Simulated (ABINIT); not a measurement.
Set up this calculation in ABINIT 10.8.3 (patched build), as the native input.

```
Task                                            : equation of state
Functional                                      : BLYP
Potentials or basis                             : JTH PAW PBE v2.0
Cutoff                                          : 463 eV
k mesh                                          : 11 × 11 × 11
Occupations                                     : fermi-dirac, width 0.05 eV
Spin                                            : no spin polarisation
Fine-grid cutoff                                : 925.187 eV
Exchange and correlation inside the PAW spheres : full angular mesh (pawxcdev 0, this build's default; the released program takes 1)
```

Crystal: Ag.

```
Ag
1.0
     0.00000    2.04275    2.04275
     2.04275    0.00000    2.04275
     2.04275    2.04275    0.00000
Ag
1
Cartesian
  0.0000 0.0000 0.0000
```

These files were run (other wordings do the same):

run.abi

```
# Datasets: one volume each
ndtset 7
getwfk -1
scalecart1 3*0.9795861087
scalecart2 3*0.9864848297
scalecart3 3*0.9932883884
scalecart4 3*1.0000000000
scalecart5 3*1.0066227096
scalecart6 3*1.0131594038
scalecart7 3*1.0196128224

# Pseudopotentials
pp_dirpath "./"
pseudos "Ag.GGA_PBE-JTH.xml"

# Structure
acell 3*1.0
rprim
     0.0000000000     3.8602380411     3.8602380411
     3.8602380411     0.0000000000     3.8602380411
     3.8602380411     3.8602380411     0.0000000000
ntypat 1
znucl 47
natom 1
typat 1
xred
     0.0000000000     0.0000000000     0.0000000000

# Plane-wave basis
ecut 462.593566 eV
pawecutdg 34.0

# k points
kptopt 1
ngkpt 11 11 11
nshiftk 1
shiftk 0.0 0.0 0.0

# Exchange and correlation
ixc -106131

# Bands and occupations
nband 10
occopt 3
tsmear 0.00183747

# SCF cycle
nstep 100
tolvrs 1.0e-9

# Output
iomode 3
prtwf 1
prtden 0
prteig 0
prtebands 0
enunit 1
```

Potentials or basis: JTH PAW PBE v2.0.

Run with:

```sh
$ abinit run.abi > log 2>&1
```

Results of the run:

| Item | Value |
| --- | --- |
| Equilibrium volume | 19.35 Å³/atom (rough: see the caveat) |
| Bulk modulus | 65 GPa (rough) |

Caveat: pressures at fixed basis lie under the slope of the energies; the minimum lies near or beyond the end of the volumes run; the PAW data sets were made with another functional, which shifts forces and pressure a little.

It took 40 s on 1 thread of Arm Neoverse V1, with other jobs on the host, peak memory 0.13 GiB.
